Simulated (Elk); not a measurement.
## Band structure of Cu

```
Cu
1.0
     2.53410    0.00000    0.00000
    -1.26705    2.19459    0.00000
     0.00000    0.00000    4.11257
Cu
2
Direct
  0.33333 0.66667 0.25000
  0.66667 0.33333 0.75000
```

Atoms are numbered in the order listed.

Structure from Materials Project entry mp-989782 (possibly hypothetical), not relaxed further.

Method: Elk 11.2.3 with local patches, DFT, PBE, all-electron APW+lo, Dirac cores, scalar-relativistic bands.

Sampling and basis: a Γ-centred 13×13×7 k mesh, Fermi–Dirac smearing of 0.0544 eV, R·Kmax = 8 on the mean sphere radius, lmax = 10, no spin polarisation; no run of a second program bears this one out, and levels, gaps and moments can depend on Elk's basis and start.

Points in fractions of the reciprocal vectors of this cell: Γ (0, 0, 0), M (0.5, 0, 0), K (0.333, 0.333, 0), A (0, 0, 0.5), L (0.5, 0, 0.5), H (0.333, 0.333, 0.5). The path joins them by straight lines in the order Γ–M–K–Γ–A–L–H–A–L; legs that retrace an earlier one aren't tabulated. Energies are in eV from the Fermi level.

List the levels at Γ between -14 and 8 eV.

-9.68, -5.28, -3.10, -3.06 (×2), -2.83 (×2), -2.55 (×2), -1.74 (×2), -1.11, 3.98.

List the levels at M between -14 and 8 eV.

-5.02, -4.75, -4.50, -3.18, -3.16, -3.02, -2.79, -1.65, -1.58, -1.55, -0.03, 1.58, 7.91.

List the levels at K between -14 and 8 eV.

-4.34, -4.22 (×2), -3.96, -3.27 (×2), -2.58, -1.83 (×2), -1.74, 2.98, 3.41 (×2).

What is the band gap?

none: bands cross the Fermi level, a metal.

Cost: the Elk run behind this (2 atoms in its input) needed 68 s of wall time on one thread (processor not recorded).
